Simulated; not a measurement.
## How far is PAW off for Cs2O?

```xyz
3
Lattice="2.1280 1.2286 6.3300 -2.1280 1.2286 6.3300 0.0000 -2.4572 6.3300" Properties=species:S:1:pos:R:3 pbc="T T T"
Cs    0.0000    0.0000    4.8614
Cs    0.0000    0.0000   14.1286
O     0.0000    0.0000    0.0000
```

Atoms are numbered in the order listed.

The cell is COD entry 9009127, as deposited and not checked against the literature; nothing was relaxed.

No spin–orbit coupling, which matters for the heavy atoms here.

Levels of theory: DFT, PBE, PAW with the program's default frozen-core files, scalar-relativistic; DFT, PBE, all-electron LAPW, scalar-relativistic.

For PAW: a Γ-centred 8×8×8 k mesh, Fermi–Dirac smearing of 0.03 eV, cutoff 420 eV, no spin polarisation. LAPW targets a basis error of 1 meV/atom. The runs share mesh, smearing and spin set-up. Plane-wave (PAW) pressures include the program's estimate of the Pulay term.

Stress and pressure are positive in compression.

Levels count from the top of the valence band.

PAW results:

| quantity | PAW |
| --- | --- |
| pressure (GPa) | 0.96 |
| stress xx (GPa) | 0.75 |
| stress zz (GPa) | 1.38 |
| force on Cs1, z (eV/Å) | -0.021 |
| band gap (eV) | 1.141 |
| highest filled level at F (eV) | -0.068 |
| lowest empty level at F (eV) | 2.370 |
| highest filled level at L (eV) | 0.000 |
| lowest empty level at L (eV) | 2.978 |
| highest filled level at S2 (eV) | -0.155 |
| lowest empty level at S2 (eV) | 2.990 |

Question: What does full-potential LAPW give for the same quantities?

Answer: 
```
                       quantity    LAPW
                 pressure (GPa)    0.96
                stress xx (GPa)    0.75
                stress zz (GPa)    1.39
         force on Cs1, z (eV/Å)  -0.023
                  band gap (eV)   1.143
 highest filled level at F (eV)  -0.068
   lowest empty level at F (eV)   2.370
 highest filled level at L (eV)   0.000
   lowest empty level at L (eV)   2.979
highest filled level at S2 (eV)  -0.155
  lowest empty level at S2 (eV)   2.991
```

Of two timed runs behind this (inputs of 3 atoms), the shorter needed 46 s of wall time and the longer 71 s, on one thread (processor not recorded). Launch command: `dft run input.yaml --threads 1 --pin off --max-ram 3072MiB --backend cpu --events-out ev --progress --plain --runs-dir out`. The program was a development build.
